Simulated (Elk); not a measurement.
# HoSb under changes of volume

One of the cells (29.369 Å³/atom); the others are scaled copies at fixed shape and fractional positions:

```
Ho Sb
1.0
     0.00000    3.08530    3.08530
     3.08530    0.00000    3.08530
     3.08530    3.08530    0.00000
Ho Sb
1 1
Direct
  0.00000 0.00000 0.00000
  0.50000 0.50000 0.50000
```

* Program: Elk 11.2.3 (patched build)
* Functional: PBE
* Potentials or basis: APW+lo converged
* rgkmax: 10
* k mesh: 8 × 8 × 8
* Occupations: fermi-dirac, width 0.05 eV
* Spin: collinear spin, ferromagnetic start
* Seed fields in the spheres: [4.0, 0.0] a.u.

| volume (Å³/atom) | energy over the lowest point (meV/atom) | moment (μB per cell) |
| --- | --- | --- |
| 27.066 | ? | ? |
| 27.642 | 48.74 | 3.80 |
| 28.217 | 29.68 | 3.79 |
| 29.369 | 6.54 | 3.78 |
| 29.945 | 1.39 | 3.77 |
| 30.521 | 0.00 | 3.76 |

What does the run at 27.066 Å³/atom give?

Energy over the lowest point 72.51 meV/atom; moment 3.81 μB per cell.

Worked out: A Birch-Murnaghan fit of order 3 (a polynomial in V^(-2/3)) to the other rows has its minimum at 30.47 Å³/atom with B0 = V·E''(V) = 49 GPa and B' = 4.9. It gives 73.63 meV/atom at 27.066 Å³/atom, against the run's 72.51. A straight line through the other rows of the moment, of slope -0.0131 μB per Å³/atom, extrapolates to 3.81 μB, against the run's 3.81.

Energies are extrapolated to zero smearing.

Caveats: no other magnetic states were tried; the magnetic or orbital state may not be the lowest; without U or exact exchange the f levels are misplaced, which can close gaps and shift moments and volumes; some core charge leaks from the spheres.

Cost: 6 timed runs behind this (PBE equation of state; inputs of 2 atoms) took 1.9 to 2.2 min of wall time each (median 2.1 min), on 4 threads of Arm Neoverse V1. Launch command: `OMP_NUM_THREADS=4 elk`. The hosts were shared with other jobs.
